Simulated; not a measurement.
Density of states of Sc3InN (Pm-3m, a = 4.470 Å, b = 4.470 Å, c = 4.470 Å, α = 90.00°, β = 90.00°, γ = 90.00°), in states per eV and primitive cell, averaged over bins of 0.3 eV. The calculation used DFT PBE, scalar-relativistic, plane waves, PAW.

Cutoff 420 eV; k points 8×8×8 on the computed 5-atom cell (Γ-centred); Gaussian smearing, width 0.10 eV; no spin polarisation.

The cell is relaxed at this level. The states (both spins) are summed by tetrahedra on a 12×12×12 mesh at the self-consistent density. Energies are bin centres; the table starts no lower than −8 eV and ends at 6 eV, or lower where the solved bands end.

It is a metal at this level.

| E − E_F (eV) | total | Sc 3d | N 2p | In 5p | Sc 4s | In 5s |
| --- | --- | --- | --- | --- | --- | --- |
| -7.10 | 0.21 | 0.03 | 0.00 | 0.00 | 0.09 | 0.08 |
| -6.80 | 0.67 | 0.07 | 0.02 | 0.01 | 0.26 | 0.28 |
| -6.50 | 1.50 | 0.11 | 0.10 | 0.04 | 0.50 | 0.70 |
| -6.20 | 1.72 | 0.15 | 0.16 | 0.08 | 0.43 | 0.83 |
| -5.90 | 1.49 | 0.22 | 0.16 | 0.09 | 0.24 | 0.73 |
| -5.60 | 1.07 | 0.28 | 0.09 | 0.05 | 0.07 | 0.55 |
| -5.30 | 0.49 | 0.15 | 0.27 | 0.01 | 0.04 | 0.01 |
| -5.00 | 2.82 | 0.78 | 1.47 | 0.14 | 0.22 | 0.14 |
| -4.70 | 3.02 | 0.81 | 1.62 | 0.14 | 0.18 | 0.19 |
| -4.40 | 3.43 | 0.85 | 1.96 | 0.16 | 0.18 | 0.17 |
| -4.10 | 2.94 | 0.67 | 1.82 | 0.13 | 0.13 | 0.08 |
| -3.80 | 3.19 | 0.69 | 2.14 | 0.11 | 0.09 | 0.03 |
| -3.50 | 3.12 | 0.54 | 2.31 | 0.08 | 0.04 | 0.01 |
| -3.20 | 1.20 | 0.14 | 0.87 | 0.09 | 0.03 | 0.00 |
| -2.90 | 0.66 | 0.21 | 0.13 | 0.20 | 0.09 | 0.01 |
| -2.60 | 1.36 | 0.46 | 0.17 | 0.49 | 0.16 | 0.03 |
| -2.30 | 2.55 | 0.90 | 0.21 | 1.04 | 0.25 | 0.07 |
| -2.00 | 2.56 | 0.92 | 0.16 | 1.18 | 0.18 | 0.05 |
| -1.70 | 3.09 | 1.23 | 0.14 | 1.44 | 0.15 | 0.03 |
| -1.40 | 3.81 | 1.73 | 0.08 | 1.76 | 0.09 | 0.03 |
| -1.10 | 5.10 | 3.29 | 0.03 | 1.60 | 0.06 | 0.01 |
| -0.80 | 0.64 | 0.49 | 0.00 | 0.12 | 0.01 | 0.00 |
| -0.50 | 0.80 | 0.75 | 0.00 | 0.01 | 0.01 | 0.00 |
| -0.20 | 2.04 | 1.94 | 0.02 | 0.01 | 0.02 | 0.00 |
| 0.10 | 2.71 | 2.55 | 0.03 | 0.01 | 0.03 | 0.00 |
| 0.40 | 3.14 | 2.93 | 0.04 | 0.02 | 0.03 | 0.00 |
| 0.70 | 3.85 | 3.47 | 0.09 | 0.06 | 0.12 | 0.00 |
| 1.00 | 9.33 | 8.03 | 0.32 | 0.37 | 0.19 | 0.09 |
| 1.30 | 6.59 | 5.44 | 0.19 | 0.55 | 0.22 | 0.02 |
| 1.60 | 3.62 | 2.92 | 0.11 | 0.16 | 0.32 | 0.02 |
| 1.90 | 3.10 | 2.69 | 0.07 | 0.04 | 0.21 | 0.01 |
| 2.20 | 4.74 | 4.46 | 0.03 | 0.06 | 0.09 | 0.01 |
| 2.50 | 10.41 | 9.56 | 0.05 | 0.17 | 0.16 | 0.11 |
| 2.80 | 4.59 | 3.80 | 0.20 | 0.16 | 0.09 | 0.19 |
| 3.10 | 4.68 | 3.67 | 0.32 | 0.13 | 0.19 | 0.21 |
| 3.40 | 4.48 | 3.73 | 0.20 | 0.11 | 0.17 | 0.17 |

The columns after the total are the main Löwdin projections on the occupied valence shells of the potentials; 3 others are left out. The rest of the total lies in those, in shells that are empty in the free atom, which aren't projected, and between the atoms.

Spin polarisation was left out, and a magnetic state may lie lower.

Cost: 4 timed runs behind this took 4 to 73 s of wall time each, on one thread of Arm Neoverse V2 (where recorded). For example: PBE single point, 73 s. Launch command of the longest: `dft run input.yaml --threads 1 --pin off --max-ram 2560MiB --backend cpu --events-out ev --progress --plain --runs-dir out`. Some hosts were shared, and the program was a development build.
